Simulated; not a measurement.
Runs of the program on LaSi3Rh. The structure is tetragonal, space group I4mm (No. 107). Conventional cell: a = 4.270 Å, b = 4.270 Å, c = 9.869 Å, α = 90.00°, β = 90.00°, γ = 90.00°. La (site symmetry 4mm) is surrounded by 12 Si at 3.14 to 3.36 Å and 5 Rh at 3.38 to 3.40 Å. Around Rh (site symmetry 4mm) lie 5 Si at 2.38 to 2.39 Å. Si (site symmetry 2mm) has 2 Rh at 2.38 Å and 2 Si at 2.60 Å as nearest neighbours. Around Si (site symmetry 4mm) lie 1 Rh at 2.39 Å and 4 Si at 2.60 Å. The cell is a database's computed one.

```csv
task,level,spin,cell,k mesh,points for each segment of the path,gap on the mesh (eV),pressure (GPa),relaxed volume (Å³/atom),largest force (eV/Å)
band structure,PBEsol,off,as given,9 × 9 × 9,14,none,-2.8,-,0.11
relaxation of cell and atoms,PBEsol,off,relaxed,9 × 9 × 9,-,-,0.0,(a),0.01
band structure,LDA,"SOC, no magnetisation",as given,7 × 7 × 7,14,none,-5.1,-,(b)
band structure,LDA,off,as given,9 × 9 × 9,14,none,-5.1,-,0.19
relaxation of cell and atoms,LDA,off,relaxed,9 × 9 × 9,-,-,0.0,17.29,0.01
```

Alike in all rows: potentials or basis built-in PAW; cutoff (eV) 420; smearing fermi-dirac 0.05 eV.

Task: Fill in the values left out.

Result: (a) 17.61; (b) 0.18.

Caveats: the PAW data sets come from PBE, with cores solved anew for the run's functional, which leaves a small shift of forces and pressure; spin-orbit coupling is left out, which moves the levels of the heavy elements (some runs); the plane-wave basis is chosen anew once the cell has moved, so the energies of steps on either side of that aren't comparable (some runs).

A k mesh can miss the band edges, and rows without SOC leave out spin-orbit coupling on La, Rh.

A gap of «none» marks a metal or a gap under the smearing width.

Runs at the PBE level aren't shown here.

Wall-clock times with 5 atoms in the input: PBEsol band structure, 17 s; LDA band structure, 17 s; PBEsol cell relaxation, 29 s; LDA cell relaxation, 36 s; LDA band structure with spin-orbit coupling, 1.8 min. They ran on 2 threads of Intel Xeon Platinum 8488C (Sapphire Rapids). Launch command: `dft run input.yaml --threads 2 --pin off --max-ram 5632MiB --backend cpu --events-out ev --progress --plain --runs-dir out`. Each time covers all that its run computed. The hosts were shared, and the program was a development build.
